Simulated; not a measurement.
# BeBr2 (Ibam)

Level of theory: DFT PBEsol, scalar-relativistic, plane waves, PAW.

Settings: cutoff 420 eV, Γ-centred mesh 6×6×6 on the computed 6-atom cell, Gaussian smearing of 0.02 eV; no spin polarisation.

The structure is relaxed at this level of theory with its symmetry kept. Whether it is the stable form of this composition wasn't checked.

```
Be Br
1.0
    -2.91959    5.42066    2.75695
     2.91959   -5.42066    2.75695
     2.91959    5.42066   -2.75695
Be Br
2 4
Direct
  0.25000 0.25000 0.00000
  0.75000 0.75000 0.00000
  0.11046 0.20469 0.31515
  0.88954 0.79531 0.68485
  0.38954 0.70469 0.09423
  0.61046 0.29531 0.90577
```

Problem. Formation energy from the elements' standard states (Br, Hg as crystals; uncorrected)?

Solution. -1.012 eV/atom.

Problem. Kohn–Sham band gap?

Solution. 5.16 eV, indirect from (0.271, -0.271, -0.271) to Γ.

Problem. Löwdin character of the top 1 eV of the valence band?

Solution. Br 4p 99 %.

Problem. Electron masses at the edge by Cartesian direction of the standard setting (m_e; degenerate bands sorted by energy; no spin-orbit coupling)?

Solution. x: 0.37; y: 0.36; z: 0.34.

Problem. Hole masses at the edge by Cartesian direction of the standard setting (m_e; degenerate bands sorted by energy; no spin-orbit coupling)?

Solution. x: 2.4; y: 17; z: 1.7.

Problem. Bader charges (e)?

Solution. Be (2 in the cell) 1.64, Br (4 in the cell) -0.82.

Each cell of BeBr2 holds chains, and where no dispersion correction was added their binding is poorly described.

Timing: 9 of the runs behind this (inputs of 2 to 6 atoms) needed 5.5 to 97 s of wall time each (median 32 s), on 1 to 2 threads of Arm Neoverse V2 or Intel Xeon Platinum 8488C (Sapphire Rapids), where recorded. For example: PBEsol cell relaxation, 15 s on one thread; PBEsol fixed-volume relaxation (4 runs), 32 to 36 s each on one thread; PBEsol single point, 97 s on one thread. Each time covers all that its run computed. Some hosts were shared with other jobs. The program was a development build.
